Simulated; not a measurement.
Relaxed bulk PbF₂:

```yaml
crystal:
  lattice:
    - [0.00000, 2.94940, 2.94940]
    - [2.94940, 0.00000, 2.94940]
    - [2.94940, 2.94940, 0.00000]
  atoms:
    - { symbol: Pb, position: [0.00000, 0.00000, 0.00000] }
    - { symbol: F, position: [0.25000, 0.25000, 0.25000] }
    - { symbol: F, position: [0.75000, 0.75000, 0.75000] }
```

Miller indices refer to the conventional cell of Fm-3m (No. 225), a = 5.899 Å, b = 5.899 Å, c = 5.899 Å, α = 90.00°, β = 90.00°, γ = 90.00°. The bulk's gap is 4.31 eV.

The (100) slab of 7 planes, 8.8 Å thick with 15 Å of vacuum as cut; outer planes Pb (top) and Pb (bottom).

Computed with an electronic-structure code, DFT PBEsol, scalar-relativistic, plane waves, PAW. Plane waves to 420 eV, a k mesh through Γ of 7×7×1 on the computed 10-atom cell and Gaussian smearing (0.05 eV); no spin polarisation. A dipole correction removes the field between periodic images along c.

The slab isn't stoichiometric (Pb2F3), so its surface energy depends on the chemical potentials; it is given with the excess atoms taken from the element's standard state, a limit at which the compound may itself be unstable, so the figure can be too low. This cut of an insulator is polar or leaves open shells, so the slab is metallic here; real surfaces compensate by reconstruction or adsorbates.

Results for the relaxed slab:

- Surface energy with the excess atoms taken from the elements: 1.48 J/m²
- Gap of the slab on the mesh: none (metal or semimetal)
- Work function: 3.07 eV

Relaxation lowers the energy by 0.000 J/m² a face; the largest move is 0.014 Å.

```json
{"plane (bottom to top)": "1", "atoms": "Pb", "spacing to next, bulk (Å)": "1.475", "relaxed (Å)": "1.481", "change (%)": "+0.4"}
{"plane (bottom to top)": "2", "atoms": "F2", "spacing to next, bulk (Å)": "1.475", "relaxed (Å)": "1.484", "change (%)": "+0.6"}
{"plane (bottom to top)": "3", "atoms": "Pb", "spacing to next, bulk (Å)": "1.475", "relaxed (Å)": "1.474", "change (%)": "-0.1"}
{"plane (bottom to top)": "4", "atoms": "F2", "spacing to next, bulk (Å)": "1.475", "relaxed (Å)": "1.474", "change (%)": "-0.1"}
{"plane (bottom to top)": "5", "atoms": "Pb", "spacing to next, bulk (Å)": "1.475", "relaxed (Å)": "1.484", "change (%)": "+0.6"}
{"plane (bottom to top)": "6", "atoms": "F2", "spacing to next, bulk (Å)": "1.475", "relaxed (Å)": "1.481", "change (%)": "+0.4"}
{"plane (bottom to top)": "7", "atoms": "Pb", "spacing to next, bulk (Å)": "", "relaxed (Å)": "", "change (%)": ""}
```

Spin-orbit coupling is left out, which matters for the bands of heavy elements.

Cost: 6 of the runs behind this took 1.4 to 70 s of wall time each (median 12 s), on 1 to 4 threads of Arm Neoverse N1 (where recorded). For example: PBEsol single point (2 runs, 3 to 10 atoms), 2.9 to 21 s each on one thread; PBEsol cell relaxation (3 atoms), 21 s on one thread; PBEsol relaxation (10 atoms), 70 s on one thread. The times give a sense of scale, and aren't a controlled comparison. Some hosts were shared, so the times are rough. The program was a development build.
